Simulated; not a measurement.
# LaRh3B2 (LaB2Rh3-type): other levels of theory at one geometry

One table from this session's results is given with a row withheld; the runs are named, their logs left out.

Computed with an electronic-structure code (DFT at several levels, plane waves, PAW, unless a step's input says otherwise).

5 further runs of the same task are left out: 2 for a known fault of the program, 2 that didn't finish, 1 set aside as unsound or not needed. Runs told in other sessions of the task aren't counted.

## Starting point

The structure is hexagonal, space group P6/mmm (No. 191). The conventional cell has a = 5.491 Å, b = 5.491 Å, c = 3.174 Å, α = 90.00°, β = 90.00°, γ = 120.00°. La (site symmetry 6/mmm) is surrounded by 6 B at 3.17 Å and 12 Rh at 3.17 Å and 2 La at 3.17 Å. Around B (site symmetry -6m2) lie 6 Rh at 2.24 Å and 3 La at 3.17 Å. Rh (site symmetry mmm) has 4 B at 2.24 Å in its first shell of neighbours.

Structure file:

```xyz
6
Lattice="5.4907 0.0000 0.0000 -2.7453 4.7551 0.0000 0.0000 0.0000 3.1737" Properties=species:S:1:pos:R:3 pbc="T T T"
La    0.0000    0.0000    0.0000
B     0.0000    3.1701    0.0000
B     2.7453    1.5850    0.0000
Rh    2.7453    0.0000    1.5869
Rh    1.3727    2.3775    1.5869
Rh   -1.3727    2.3775    1.5869
```

This cell comes from an earlier session at PBE: 13.810 Å³/atom at 0.01 GPa, on a 6×6×10 mesh, metallic.

Levels to run: PBE+SOC; r²SCAN; PBEsol; LDA. Hardware: 4 threads of Arm Neoverse V2, shared host.

The first run:

The input, input.yaml:

```yaml
crystal:
  lattice:
    - [5.4906941753, 0.0, 0.0]
    - [-2.7453470877, 4.7550806402, 0.0]
    - [0.0, 0.0, 3.1737384749]
  atoms:
    - { symbol: La, position: [0.0, 0.0, 0.0] }
    - { symbol: B, position: [0.3333333333, 0.6666666667, 0.0] }
    - { symbol: B, position: [0.6666666667, 0.3333333333, 0.0] }
    - { symbol: Rh, position: [0.5, 0.0, 0.5] }
    - { symbol: Rh, position: [0.5, 0.5, 0.5] }
    - { symbol: Rh, position: [0.0, 0.5, 0.5] }
basis:
  ecutwfc: 420
  ecutrho_ratio: 4
kpoints:
  mp_grid: { grid: [6, 6, 10] }
hamiltonian:
  xc: pbe
scf:
  occupations: { method: gaussian, width: 0.05 }
output:
  forces: true
  stress: true
  eigenvalues: true
  populations: true
  hubbard: { sites: [{ species: La, l: f }] }
  dos: { projected: true, de: 0.02 }
  write_density: true
  write_potential: true
  elf: true
  volumetric_format: npy
magnetization:
  noncollinear: true
  spin_orbit: true
```

Started as:

```
dft run input.yaml --threads 4 --pin off --max-ram 7168MiB --backend cpu --events-out ev --progress --plain --runs-dir out
```

Among the steps run: PBE+SOC; r²SCAN; PBEsol; LDA.

One table of the session follows, with a row left open; its other results are not shown here.

```
  level  pressure (GPa)
    PBE             0.0
    LDA           -11.0
 PBEsol            -6.8
PBE+SOC             0.0
 r²SCAN               ?
```

Estimate the missing values for r²SCAN.

The run gave: pressure (GPa): -2.5. In the column «pressure (GPa)» it lies between PBEsol (-6.8) and PBE (0.0).

The pressure runs from -11.0 GPa (LDA) to 0.0 GPa (PBE+SOC); a negative pressure means that level wants a smaller cell, a positive one a larger cell. Total energies of different levels have different zeros and can't be compared.

Wall-clock times with 6 atoms in the input: LDA single point, 2.4 s; PBEsol single point, 2.5 s; r2SCAN single point, 6.2 s; PBE single point, 20 s; PBE single point with spin-orbit coupling, 28 s. They ran on 4 threads of Arm Neoverse V2. Each time covers all that its run computed. The machines were shared with other jobs. The program was a development build.
